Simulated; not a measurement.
Spin–orbit splittings in ZrO

```yaml
crystal:
  lattice:
    - [0.00000, 2.31000, 2.31000]
    - [2.31000, 0.00000, 2.31000]
    - [2.31000, 2.31000, 0.00000]
  atoms:
    - { symbol: Zr, position: [0.00000, 0.00000, 0.00000] }
    - { symbol: O, position: [0.50000, 0.50000, 0.50000] }
```

Atoms are numbered in the order listed.

The geometry is COD entry 9008779, unchecked; take it as a test cell.

All numbers are computed: DFT, PBE, all-electron LAPW, scalar-relativistic; DFT, PBE, all-electron LAPW, Dirac equation with spin-orbit coupling.

The runs use a Γ-centred 10×10×10 k mesh, Fermi–Dirac smearing of 0.02 eV, basis error target 0.5 meV/atom, no spin polarisation.

Levels between -6 and -1 eV, each run counted from its own valence-band top where it has a gap, else its Fermi level. Scalar levels are listed once for both spins; with the coupling every spinor state is counted. Levels near the edges of the range can cross them.

Task: At Γ (0.000, 0.000, 0.000) the scalar-relativistic levels are -5.88 (×3). What are they with spin–orbit coupling?

Result: -5.93 (×2), -5.86 (×4).

Timing: of two timed runs behind this (inputs of 2 atoms), the shorter took 14 s of wall time and the longer 1.8 min, on one thread of Arm Neoverse V2 (where recorded). Some hosts were shared, and the program was a development build.
